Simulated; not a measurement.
NbW under pressure

Level of theory: DFT PBE, scalar-relativistic, plane waves, PAW. (420 eV cutoff, 16×16×10 k-mesh, Gaussian smearing of 0.10 eV, no spin polarisation)

Reference structure (relaxed):

```
CELL_PARAMETERS angstrom
1.61380 -2.28027 0.00000
1.61380 2.28027 0.00000
0.00000 0.00000 4.60118
ATOMIC_POSITIONS crystal
Nb 0.00000 0.00000 0.00000
W 0.50000 0.50000 0.50000
```

Cell and atoms are relaxed at each pressure within the symmetry of the start, at zero temperature, so transitions that lower the symmetry aren't seen. The k-mesh given is that at zero pressure and may differ at others. a, b and c are the lengths of the cell vectors above.

Spin–orbit coupling is left out, which can shift energies with elements as heavy as these.

```
P (GPa) V (Å³/atom) V/V0  a (Å) b (Å) c (Å)
     -2        17.08  1.009  2.802  2.802  4.614
      0        16.93  1.000  2.794  2.794  4.601
      2        16.79  0.992  2.786  2.786  4.588
      5        16.59  0.980  2.775  2.775  4.569
     10        16.28  0.961  2.758  2.758  4.540
     20        15.73  0.929  2.727  2.727  4.488
     40        14.86  0.877  2.677  2.677  4.400
```

(1) What bulk modulus and pressure derivative fit these points?

Answers

(1) A third-order Birch–Murnaghan fit gives B0 = 235 GPa and B0' = 4.1.

Time and hardware: 7 of the runs behind this (inputs of 2 atoms) needed 54 to 87 s of wall time each (median 65 s), on one thread (processor not recorded). For example: PBE cell relaxation, 87 s. The program was a development build.
